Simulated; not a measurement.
Crystal: EuSe.

```
Eu Se
1.0
     0.00000    3.09550    3.09550
     3.09550    0.00000    3.09550
     3.09550    3.09550    0.00000
Eu Se
1 1
Cartesian
  0.0000 0.0000 0.0000
  3.0955 3.0955 3.0955
```

| Quantity | Value |
| --- | --- |
| Program | unnamed code |
| Task | single point |
| Functional | PBE |
| Potentials or basis | built-in PAW |
| Cutoff | 420 eV (not typed: the program's choice for these potentials) |
| k mesh | 8 × 8 × 8 |
| Occupations | fermi-dirac, width 0.05 eV |
| Spin | collinear spin, ferromagnetic start |
| Starting moments | [7.0, 0.0] μB |

On this cell: pressure -1.6 GPa; largest force zero by symmetry; net moment 6.99 μB per cell; site moments Eu +6.81; Se -0.06 μB; band gap on the k mesh none (metal or under the smearing width).

The same run follows on a disturbed copy (atoms moved at random, drawn with an rms of 0.05 Å):

```
CELL_PARAMETERS angstrom
0.00000 3.09550 3.09550
3.09550 0.00000 3.09550
3.09550 3.09550 0.00000
ATOMIC_POSITIONS crystal
Eu 0.01112 0.99827 0.99498
Se 0.50271 0.49315 0.50386
```

Task: What does the disturbed cell give?

Result: The energy (extrapolated to zero smearing) moves by +1.3 meV/atom; pressure -1.6 GPa; largest force 0.122 eV/Å; net moment 6.99 μB per cell; site moments Eu +6.80; Se -0.06 μB; band gap on the k mesh none (metal or under the smearing width).

Forces in eV/Å, atoms in the order of the input:
```
Eu   0.032  0.004 -0.117
Se  -0.032 -0.004  0.117
```

Stress tensor (GPa, compression positive):
```
-1.60  0.00  0.00
 0.00 -1.61  0.00
 0.00  0.00 -1.52
```

Caveats: spin-orbit coupling is left out, which moves the levels of the heavy elements; a cell with one magnetic atom can't hold antiferromagnetic order, which such compounds often take; without U or exact exchange the f levels are misplaced, which can close gaps and shift moments and volumes.

Of two timed runs behind this (PBE single point; inputs of 2 atoms), the shorter took 8.7 s of wall time and the longer 99 s, on one thread of Intel Xeon at 2.3 GHz. Launch command: `dft run input.yaml --threads 1 --pin off --max-ram 3584MiB --backend cpu --events-out ev --progress --plain --runs-dir out`. The hosts were shared with other jobs. The program was a development build.
